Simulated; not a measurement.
# Ti2O: the effect of functional

Crystal: Ti2O.

```
CELL_PARAMETERS angstrom
2.85980 0.00000 0.00000
-1.42990 2.47666 0.00000
0.00000 0.00000 4.61679
ATOMIC_POSITIONS crystal
Ti 0.33333 0.66667 0.72126
Ti 0.66667 0.33333 0.27874
O 0.00000 0.00000 0.00000
```

The cell isn't the ideal one: volume scaled by 0.94.

Alike in all runs:

| Quantity | Value |
| --- | --- |
| Program | unnamed code |
| Task | single point |
| Potentials or basis | all-electron LAPW, scalar-relativistic |
| Basis error allowed | 0.002 eV/atom |
| k mesh | 10 × 10 × 6 |
| Occupations | fermi-dirac, width 0.05 eV |
| Spin | no spin polarisation |

| functional | cutoff | pressure (GPa) | largest force (eV/Å) |
| --- | --- | --- | --- |
| LDA | 331 eV (chosen from the basis error) | 12.9 | 1.48 |
| PBEsol | 333 eV (chosen from the basis error) | ? | ? |
| r2SCAN | 332 eV (chosen from the basis error) | 25.3 | 1.07 |

Task: What does the run with functional PBEsol give?

Result: Pressure 19.7 GPa; largest force 1.37 eV/Å.

Caveats: forces of over 1 eV/Å show positions far from the minimum, so gaps and moduli don't describe the material at rest.

Wall times with 3 atoms in the input: LDA single point, 12 s; r2SCAN single point, 14 s; PBEsol single point, 14 s. They ran on 2 threads of Arm Neoverse V1. Each time covers all that its run computed. The hosts were shared with other jobs. The program was a development build.
